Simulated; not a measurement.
**Calculated field gradients at the nuclei for BAs**

The cell is a Materials Project structure (computed, not necessarily an observed phase), taken as it stands.

```
CELL_PARAMETERS angstrom
3.39093 0.00000 0.00000
-1.69547 2.93663 0.00000
0.00000 0.00000 5.60955
ATOMIC_POSITIONS crystal
B 0.33333 0.66667 0.37468
B 0.66667 0.33333 0.87468
As 0.33333 0.66667 0.00032
As 0.66667 0.33333 0.50032
```

Atoms are numbered from 1 in the order listed; like atoms form one site, named after its first atom.

The numbers come from a DFT calculation (PBE, plane waves and PAW (field gradients read without the response of the frozen cores, which leaves them typically 4 to 6 % off), scalar-relativistic, 420 eV cutoff, Γ-centred 9×9×5 k-points, Fermi–Dirac smearing 0.02 eV).

V_zz is the principal component of the electric field gradient with the largest magnitude, η = (V_xx − V_yy)/V_zz and C_Q = eQV_zz/h. ν_Q = 3|C_Q|/[2I(2I − 1)].

¹⁰B: I = 3, Q = 84.59 mb; ⁷⁵As: I = 3/2, Q = 311.0 mb. Quadrupole moments are those of Pyykkö's year-2017 table.

Problem. Give the quadrupolar parameters of the distinct sites.

Solution. 

```csv
site,atoms (order as listed),first shell,C_Q (MHz),η,ν_Q (MHz)
B,"1, 2",4 As at 2.08–2.10 Å,0.252,0.00,0.025
As,"3, 4",4 B at 2.08–2.10 Å,8.76,0.00,4.38
```

An axis of threefold or higher order runs through B and As, so V_zz lies along it and η is zero.

Timing: the run behind this (4 atoms in its input) took 2.6 s of wall time on one thread of AMD EPYC 9R14 (Zen 4), with a peak memory of 0.4 GiB. Launch command: `dft run input.yaml --threads 1 --pin off --max-ram 3072MiB --backend cpu --events-out ev --progress --plain --runs-dir out`. The host was shared with other jobs. The program was a development build.
